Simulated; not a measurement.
# BaMg$_{2}$Sb$_{2}$: course of a relaxation

Level of theory: DFT LDA, scalar-relativistic, plane waves, PAW. (420 eV cutoff, 6×6×4 k-mesh, Gaussian smearing of 0.02 eV, no spin polarisation)

What was changed: relaxed at 3 GPa.

Command:

```bash
dft run input.yaml --threads 1 --pin off --max-ram 2560MiB --backend cpu --events-out ev --progress --plain --runs-dir out
```

Input:

```yaml
crystal:
  lattice:
    - [4.6633605979, 0.0, 0.0]
    - [-2.331680299, 4.0385887448, 0.0]
    - [0.0, 0.0, 7.8892215447]
  atoms:
    - { symbol: Ba, position: [0.0, 0.0, 0.0] }
    - { symbol: Mg, position: [0.3333333333, 0.6666666667, 0.6250472816] }
    - { symbol: Mg, position: [0.6666666667, 0.3333333333, 0.3749527184] }
    - { symbol: Sb, position: [0.3333333333, 0.6666666667, 0.264934607] }
    - { symbol: Sb, position: [0.6666666667, 0.3333333333, 0.735065393] }
basis:
  ecutwfc: 420
kpoints:
  mp_grid: { grid: [6, 6, 4] }
hamiltonian:
  xc: lda
scf:
  occupations: { method: gaussian, width: 0.02 }
output:
  forces: true
  stress: true
  eigenvalues: true
relax:
  adjacent_minimum: "off"
  f_tol: 0.008
  max_steps: 50
  cell: { stress_tol: 0.08, p_target: 3.0 }
```

F is the free energy. Steps run on the plane waves of an earlier cell, but the last one, and at times one on the way, on a freshly chosen basis, so a repeated geometry can differ a little in energy. The relaxation lowers the enthalpy F + PV at the target pressure, so F itself can rise.

Steps:

```csv
step,F − F(1) (eV),largest force component (eV/Å),V (Å³/atom),P (GPa)
1,0.0000,0.051,29.716,1.31
2,0.1191,0.084,28.244,3.96
3,0.0615,0.012,28.761,2.96
4,0.0635,0.000,28.739,3.00
5,0.0640,0.000,28.739,3.00
```

Relaxed structure:

```cif
data_structure
_symmetry_space_group_name_H-M 'P 1'
_symmetry_Int_Tables_number 1
_cell_length_a 4.6162
_cell_length_b 4.6162
_cell_length_c 7.7865
_cell_angle_alpha 90.000
_cell_angle_beta 90.000
_cell_angle_gamma 120.000
_cell_volume 143.70
loop_
_atom_site_label
_atom_site_type_symbol
_atom_site_fract_x
_atom_site_fract_y
_atom_site_fract_z
_atom_site_occupancy
Ba1 Ba 0.00000 0.00000 0.00000 1
Mg1 Mg 0.33333 0.66667 0.62541 1
Mg2 Mg 0.66667 0.33333 0.37459 1
Sb1 Sb 0.33333 0.66667 0.26287 1
Sb2 Sb 0.66667 0.33333 0.73713 1
```

Symmetry: P-3m1, No. 164, trigonal system. Conventional cell: a = 4.616 Å, b = 4.616 Å, c = 7.787 Å, α = 90.00°, β = 90.00°, γ = 120.00°. Ba (site symmetry -3m) is surrounded by 6 Sb at 3.36 Å. Mg (site symmetry 3m) has 4 Sb at 2.80 to 2.82 Å as nearest neighbours. Sb (site symmetry 3m) has 4 Mg at 2.80 to 2.82 Å as nearest neighbours.

The run converged. The run took 31 s on 1 thread of Intel(R) Xeon(R) Platinum 8488C (Sapphire Rapids), with other jobs on the host, peak memory 0.5 GiB.